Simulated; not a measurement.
A 6-atom cell of SrIF (P4/nmm) from a materials database, relaxed with r2SCAN+rVV10, was run under altered settings. All numbers are computed, without spin polarisation but where a row says otherwise.

```
CELL_PARAMETERS angstrom
4.24693 0.00000 0.00000
0.00000 4.24693 0.00000
0.00000 0.00000 8.76764
ATOMIC_POSITIONS crystal
Sr 0.50000 0.00000 0.15065
Sr 0.00000 0.50000 0.84935
I 0.50000 0.00000 0.66783
I 0.00000 0.50000 0.33217
F 0.50000 0.50000 0.00000
F 0.00000 0.00000 0.00000
```

The base run's other keys:
```yaml
kpoints:
  mp_grid: { grid: [4, 4, 2] }
hamiltonian:
  xc: hse06
scf:
  occupations: { method: fixed }
  n_extra_bands: 5
```

It takes 13 iterations with 3077 plane waves at 420 eV and 12 k points, and leaves a mean stress of +1.11 GPa. The gap over this mesh is 5.525 eV. It ran on 4 threads of Intel(R) Xeon(R) Processor @ 2.50GHz (Skylake/Cascade Lake), on a shared host.

Outcomes, with energy and stress as changes against the base:

| setting | outcome | ΔF (meV/atom) | Δ mean stress (GPa) | gap on the mesh (eV) | iterations | wall time |
| --- | --- | --- | --- | --- | --- | --- |
| PBE hybrid, exx coeff 0.4, omega 0.3 1/Å | converged | – | -0.4 | 5.794 | 16 | 2.1 min |
| basis.xc_grid: 3 | converged | 0.0 | 0.0 | 5.525 | 13 | 88 s |

A dash marks a value that wasn't obtained or can't be compared. Stress is positive in compression. The base took 90 s. The base's mesh is coarse for a hybrid, so its own values aren't converged.

- PBE hybrid, exx coeff 0.4, omega 0.3 1/Å. That is 40 % exact exchange, screened with ω = 0.3 1/Å, against HSE06's 25 % screened at 0.208 1/Å. The mean stress moves by -0.4 GPa and the gap on the mesh by +0.268 eV (to 5.794). Totals of different functionals aren't comparable.

Within 1 meV an atom, 0.1 GPa and 0.005 eV of the base stay: basis.xc_grid: 3.

Spin-orbit coupling is left out, which matters wherever the heavy atoms make up the band edges.

The program warns that its thresholds are loose for a hybrid's stress.

The meshes of the hybrids are coarse, so their gaps aren't converged to the digits shown.
